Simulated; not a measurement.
Here is a calculation.

Contents of input.yaml:

```yaml
crystal:
  lattice:
    - [0.0, 2.97239522, 2.97239522]
    - [2.97239522, 0.0, 2.97239522]
    - [2.97239522, 2.97239522, 0.0]
  atoms:
    - { symbol: Te, position: [0.5, 0.5, 0.5] }
    - { symbol: Mg, position: [0.0, 0.0, 0.0] }
hamiltonian:
  xc: r2scan
  pseudopotentials: { kind: paw }
kpoints:
  mp_grid: { grid: [8, 8, 8] }
  band_path:
    path:
      - [[0.0, 0.0, 0.0], [0.5, 0.0, 0.5], [0.5, 0.25, 0.75], [0.375, 0.375, 0.75], [0.0, 0.0, 0.0], [0.5, 0.5, 0.5], [0.625, 0.25, 0.625], [0.5, 0.25, 0.75], [0.5, 0.5, 0.5], [0.375, 0.375, 0.75]]
      - [[0.625, 0.25, 0.625], [0.5, 0.0, 0.5]]
    npoints: 14
scf:
  occupations: { method: fermi_dirac, width: 0.05 }
  n_extra_bands: 6
output:
  forces: true
  stress: true
  eigenvalues: true
  fatbands: true
  write_density: true
  write_potential: true
  elf: true
  volumetric_format: npy
```

Potentials or basis: built-in PAW.

Launch:

```sh
$ dft run input.yaml --threads 2 --pin off --max-ram 5632MiB --backend cpu --events-out ev --progress --plain --runs-dir out
```

(1) Estimate the band gap along the path.

(2) What does it give for the band gap on the k mesh?

(3) What does it give for the pressure?

Results:

(1) 1.00 eV, indirect (least direct gap 2.86 eV).

(2) 1.00 eV, indirect (least direct gap 2.86 eV).

(3) 0.1 GPa.

Caveat: spin-orbit coupling is left out, which moves the levels of the heavy elements; the PAW data sets come from PBE, with cores solved anew for the run's functional, which leaves a small shift of forces and pressure.

The r2SCAN band structure behind this (2 atoms in its input) needed 6.9 s (wall time) on 2 threads of Arm Neoverse V2, with a peak memory of 0.46 GiB. The host was shared, and the program was a development build.
